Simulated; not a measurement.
**BP: the effect of functional**

BP:

```
CELL_PARAMETERS angstrom
3.25085 0.00000 0.00000
-1.62542 2.81532 0.00000
0.00000 0.00000 5.39383
ATOMIC_POSITIONS crystal
P 0.33333 0.66667 0.37459
P 0.66667 0.33333 0.87459
B 0.33333 0.66667 0.00041
B 0.66667 0.33333 0.50041
```

Measurements of this composition are mostly on another form, of space group No. 216.

The cell isn't the ideal one: volume scaled by 1.06.

Alike in all runs:

```yaml
Program: an electronic-structure code
Task: single point
Potentials_or_basis: built-in PAW
k_mesh: 10 × 10 × 5
Occupations: fermi-dirac, width 0.05 eV
Spin: no spin polarisation
```

Task: One run gave: gap on the mesh 1.15 eV; pressure -10.0 GPa; largest force 0.03 eV/Å. Which functional did it use?
A. PBEsol
B. r2SCAN
C. LDA

Result: A.

| functional | cutoff | gap on the mesh (eV) | pressure (GPa) | largest force (eV/Å) |
| --- | --- | --- | --- | --- |
| r2SCAN | 500 eV (not typed: the program's choice for these potentials) | 1.45 | -8.5 | 0.03 |
| LDA | 420 eV (not typed: the program's choice for these potentials) | 1.20 | -12.9 | 0.04 |
| PBEsol | 420 eV (not typed: the program's choice for these potentials) | 1.15 | -10.0 | 0.03 |

Caveats: odd divisions of the mesh miss points on the zone boundary, where band edges often lie, so the gap on the mesh can be too wide; the PAW data sets come from PBE, with cores solved anew for the run's functional, which leaves a small shift of forces and pressure.

A k mesh can miss the band edges.

Runs at the PBE level aren't shown here.

Wall-clock times with 4 atoms in the input: LDA single point, 1.7 s; PBEsol single point, 1.9 s; r2SCAN single point, 3.3 s. They ran on one thread of Intel Xeon at 2.3 GHz. Launch command: `dft run input.yaml --threads 1 --pin off --max-ram 3584MiB --backend cpu --events-out ev --progress --plain --runs-dir out`. The times give a sense of scale, and aren't a controlled comparison. The hosts were shared with other jobs. The program was a development build.
